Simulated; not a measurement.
Here is a calculation.

File input.yaml:

```yaml
crystal:
  lattice:
    - [2.0056614335, 1.1579691685, 6.5458783057]
    - [-2.0056614335, 1.1579691685, 6.5458783057]
    - [0.0, -2.3159383371, 6.5458783057]
  atoms:
    - { symbol: As, position: [0.37473107, 0.37473107, 0.37473107] }
    - { symbol: As, position: [0.87515576, 0.87515576, 0.87515576] }
    - { symbol: Ga, position: [0.49987105, 0.49987105, 0.49987105] }
    - { symbol: Al, position: [0.00024112, 0.00024112, 0.00024112] }
hamiltonian:
  xc: pbesol
  pseudopotentials: { kind: paw }
kpoints:
  mp_grid: { grid: [8, 8, 8] }
  band_path:
    path:
      - [[0.0, 0.0, 0.0], [0.5, 0.0, 0.0], [0.5, 0.1875291921, -0.1875291921]]
      - [[0.8124708079, 0.5, 0.1875291921], [0.5, 0.5, 0.5], [0.0, 0.0, 0.0], [0.3437645961, 0.0, -0.3437645961]]
      - [[0.6562354039, 0.3437645961, 0.0], [0.5, 0.5, 0.0], [0.6562354039, 0.6562354039, 0.1875291921], [0.5, 0.5, 0.5]]
      - [[0.5, 0.0, 0.0], [0.8124708079, 0.3437645961, 0.3437645961]]
    npoints: 14
scf:
  occupations: { method: fermi_dirac, width: 0.05 }
  n_extra_bands: 10
output:
  forces: true
  stress: true
  eigenvalues: true
  fatbands: true
```

Potentials or basis: built-in PAW.

Command:

```sh
$ dft run input.yaml --threads 2 --pin off --max-ram 5632MiB --backend cpu --events-out ev --progress --plain --runs-dir out
```

(1) What does it give for the band gap along the path?

(2) Predict the largest force.

Answers

(1) 0.81 eV, direct.

(2) 0.040 eV/Å.

Caveat: the PAW data sets come from PBE, with cores solved anew for the run's functional, which leaves a small shift of forces and pressure.

Cost: the PBEsol band structure behind this (4 atoms in its input) needed 22 s of wall time on 2 threads of Arm Neoverse V2, with a peak memory of 0.47 GiB. The host was shared, so the time is rough. The program was a development build.
